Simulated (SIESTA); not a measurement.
Crystal: LiBr.

```
Br Li
1.0
     0.00000    2.75065    2.75065
     2.75065    0.00000    2.75065
     2.75065    2.75065    0.00000
Br Li
1 1
Direct
  0.50000 0.50000 0.50000
  0.00000 0.00000 0.00000
```

| Property | Result |
| --- | --- |
| Program | SIESTA 5.4.2 |
| Task | single point |
| Functional | PBE |
| Potentials or basis | PseudoDojo 0.4 standard (PBE files) |
| Basis | DZP (energy shift 0.002 Ry; radii capped at 9.5 bohr) |
| Grid cutoff | 800 Ry |
| Energy shift | 0.002 Ry |
| k mesh | 8 × 8 × 8 |
| Occupations | fermi-dirac, width 0.05 eV |
| Spin | no spin polarisation |

On this cell: pressure 0.3 GPa; largest force zero by symmetry; band gap on the k mesh 5.13 eV, direct.

The same run follows on a disturbed copy (atoms moved at random, drawn with an rms of 0.05 Å):

```
Br Li
1.0
     0.00000    2.75065    2.75065
     2.75065    0.00000    2.75065
     2.75065    2.75065    0.00000
Br Li
1 1
Direct
  0.48086 0.51112 0.50882
  0.01860 0.99315 0.99891
```

Problem. What does the disturbed cell give?

Solution. The energy moves by +2.9 meV/atom; pressure 0.4 GPa; largest force 0.094 eV/Å; band gap on the k mesh 5.12 eV, direct.

Forces in eV/Å, atoms in the order of the input:
```
Br  -0.059  0.059  0.043
Li   0.059 -0.059 -0.043
```

Stress tensor (GPa, compression positive):
```
 0.47  0.01  0.01
 0.01  0.47 -0.01
 0.01 -0.01  0.37
```

Caveats: semicore shells carry a single zeta, which can move pressures by several GPa and volumes by a few percent; the basis of atomic orbitals isn't converged, which shifts pressures, moduli and gaps.

Cost: two timed runs behind this (PBE single point; inputs of 2 atoms) took 24 s of wall time each, on one thread of Intel Xeon 6975P-C (Granite Rapids). Launch command: `siesta < LiBr.fdf > LiBr.out 2>&1`. The hosts were shared with other jobs, which can slow a run.
